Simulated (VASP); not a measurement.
Here is a VASP 6.6.1 calculation.

INCAR

```
SYSTEM = SiRh
PREC = Accurate ; ENCUT = 600
EDIFF = 1E-7 ; ISMEAR = 0
SIGMA = 0.1 ; LREAL = .False.
LASPH = .True. ; NELM = 80
ALGO = Fast ; ISIF = 3
LWAVE = .False. ; LCHARG = .False.
GGA = PS ; IBRION = 2
NSW = 90 ; EDIFFG = -0.005
```

File KPOINTS:

```
Automatic mesh
0
Gamma
  6 12 6
  0 0 0
```

Contents of POSCAR:

```
SiRh
1.0
    5.5485276700      0.0000000000      0.0000000000
    0.0000000000      3.0880114400      0.0000000000
    0.0000000000      0.0000000000      6.3882039800
Si Rh
4 4
Direct
    0.1838849400      0.2500000000      0.4435700500
    0.8161150600      0.7500000000      0.5564299500
    0.6838849400      0.2500000000      0.0564299500
    0.3161150600      0.7500000000      0.9435700500
    0.0021036400      0.2500000000      0.7972490500
    0.9978963600      0.7500000000      0.2027509500
    0.5021036400      0.2500000000      0.7027509500
    0.4978963600      0.7500000000      0.2972490500
```

Potentials or basis: VASP PAW PBE potentials, release 64 (Si, Rh_pv).

Command:

```bash
$ cat potpaw_PBE.64/Si/POTCAR potpaw_PBE.64/Rh_pv/POTCAR > POTCAR
$ mpirun -np 1 vasp_std > vasp.out
```

Question: Predict the space group after relaxing (to 0.05 Å).

Answer: Pnma (No. 62).

Question: What does it give for the band gap on the k mesh?

Answer: None (metal or under the smearing width).

Question: What does it give for the relaxed volume?

Answer: 13.50 Å³/atom.

Question: Estimate the relaxed cell.

Answer: a = 5.538 Å, b = 3.062 Å, c = 6.370 Å, α = 90.00°, β = 90.00°, γ = 90.00°.

Final structure:
```xyz
8
Lattice="5.5378 0.0000 0.0000 0.0000 3.0624 0.0000 0.0000 0.0000 6.3697" Properties=species:S:1:pos:R:3 pbc="T T T"
Si    1.0247    0.7656    2.8273
Si    4.5131    2.2968    3.5424
Si    3.7935    0.7656    0.3576
Si    1.7442    2.2968    6.0121
Rh    0.0179    0.7656    5.0837
Rh    5.5199    2.2968    1.2860
Rh    2.7868    0.7656    4.4709
Rh    2.7510    2.2968    1.8988
```

Caveat: the PAW data sets were made with another functional, which shifts forces and pressure a little.

The PBEsol cell relaxation behind this (8 atoms in its input) took 61 min of wall time on one MPI rank of AMD EPYC 9R14 (Zen 4). The host was shared with other jobs.
